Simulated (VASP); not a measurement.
Crystal: In2Au.

```
Au In
1.0
     0.00000    3.25100    3.25100
     3.25100    0.00000    3.25100
     3.25100    3.25100    0.00000
Au In
1 2
Cartesian
  0.0000 0.0000 0.0000
  4.8765 4.8765 4.8765
  1.6255 1.6255 1.6255
```

```yaml
Program: VASP 6.6.1
Task: relaxation of cell and atoms
Functional: PW91
Potentials_or_basis: VASP PAW PBE potentials, release 64 (Au, In_d)
Cutoff: 600 eV
k_mesh: 7 × 7 × 7
Occupations: fermi-dirac, width 0.05 eV
Spin: no spin polarisation
```

At the start: pressure 6.4 GPa; volume 22.91 Å³/atom.

Problem. How do energy, volume and symmetry change on relaxing?

Solution. Over 3 steps the energy falls by 42.4 meV/atom and the volume is 25.20 Å³/atom (+10.0 %); space group Fm-3m (No. 225, to 0.05 Å).

The path:
| step | energy change (eV) | largest force (eV/Å) | pressure (GPa) | volume (Å³) |
| --- | --- | --- | --- | --- |
| 1 | 0.0000 | 0.0000 | 6.36 | 68.72 |
| 2 | -0.1127 | 0.0000 | -1.71 | 78.16 |
| 3 | -0.1273 | 0.0000 | -0.05 | 75.60 |

Final structure:
```xyz
3
Lattice="0.0000 3.3560 3.3560 3.3560 0.0000 3.3560 3.3560 3.3560 0.0000" Properties=species:S:1:pos:R:3 pbc="T T T"
Au    0.0000    0.0000    0.0000
In    5.0340    5.0340    5.0340
In    1.6780    1.6780    1.6780
```

Caveat: the PAW data sets were made with another functional, which shifts forces and pressure a little; the volume moved by +10 % from the deposited cell, more than functionals usually miss.

The PW91 cell relaxation behind this (3 atoms in its input) took 79 s of wall time on one MPI rank of Intel Xeon 6975P-C (Granite Rapids). The command was `mpirun -np 1 vasp_std > vasp.out`. The host was shared with other jobs.
